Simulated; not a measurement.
IrPt under changes of volume

One of the cells (15.111 Å³/atom); the others are scaled copies at fixed shape and fractional positions:

```
Pt Ir
1.0
     1.39242    0.80392    4.49970
    -1.39242    0.80392    4.49970
     0.00000   -1.60783    4.49970
Pt Ir
1 1
Cartesian
  0.0000 0.0000 6.7495
  0.0000 0.0000 0.0000
```

The cell comes from a database or a generator and needn't be the stable form of this composition.

| Quantity | Value |
| --- | --- |
| Program | unnamed code |
| Functional | PBEsol |
| Potentials or basis | built-in PAW earlier set |
| Cutoff | 620 eV (not typed: the program's choice for these potentials) |
| k mesh | 11 × 11 × 11 |
| Occupations | fermi-dirac, width 0.05 eV |
| Spin | no spin polarisation |

```csv
volume (Å³/atom),energy over the lowest point (meV/atom),pressure (GPa)
14.204,8.28,8.3
14.506,0.00,0.8
14.809,5.06,-5.8
15.111,?,?
15.413,48.94,-16.8
15.715,85.05,-21.2
16.017,129.06,-25.1
```

Problem. What does the run at 15.111 Å³/atom give?

Solution. Energy over the lowest point 21.85 meV/atom; pressure -11.7 GPa.

Worked out: A Birch-Murnaghan fit of order 3 (a polynomial in V^(-2/3)) to the other rows has its minimum at 14.54 Å³/atom with B0 = V·E''(V) = 336 GPa and B' = 5.2 at fixed shape and positions, which overstates the stiffness. It gives 21.86 meV/atom at 15.111 Å³/atom, against the run's 21.85, and -dE/dV = -11.8 GPa, against -11.7.

Energies are extrapolated to zero smearing.

Caveats: the PAW data sets come from PBE, with cores solved anew for the run's functional, which leaves a small shift of forces and pressure.

Timing: 7 timed runs behind this (PBEsol single point; inputs of 2 atoms) needed 14 to 19 s of wall time each (median 15 s), on 2 threads of Intel Xeon at 2.5 GHz (Skylake/Cascade Lake). Launch command: `dft run input.yaml --threads 2 --pin off --max-ram 5632MiB --backend cpu --events-out ev --progress --plain --runs-dir out`. The hosts were shared with other jobs. The program was a development build.
